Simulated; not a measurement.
SnS:

```
CELL_PARAMETERS angstrom
0.00000 3.26514 3.26514
3.26514 0.00000 3.26514
3.26514 3.26514 0.00000
ATOMIC_POSITIONS crystal
Sn 0.00000 0.00000 0.00000
S 0.25000 0.25000 0.25000
```

Measurements of this composition are mostly on another form, of space group No. 62.

Base run:

- Program: an electronic-structure code
- Functional: HSE(alpha, omega)
- Potentials or basis: all-electron PAW datasets made for the crystal
- Cutoff: 270 eV (chosen from the basis error)
- k mesh: 4 × 4 × 4
- Occupations: fermi-dirac, width 0.05 eV
- Spin: no spin polarisation

Its results: band gap on the k mesh 0.66 eV, indirect (least direct gap 1.30 eV); pressure -0.8 GPa.

**Question.** The run is repeated on the same cell with these changes: share of exact exchange from 0.3 to 0.4. What comes out?

**Answer.** Band gap on the k mesh 0.84 eV, indirect (least direct gap 1.50 eV); pressure -1.0 GPa.

Caveats: spin-orbit coupling is left out, which moves the levels of the heavy elements.

A k mesh can miss the band edges.

Of two timed runs behind this (HSE(alpha single point; inputs of 2 atoms), the shorter needed 44 s of wall time and the longer 48 s, on one thread of Arm Neoverse V2. The hosts were shared, and the program was a development build.
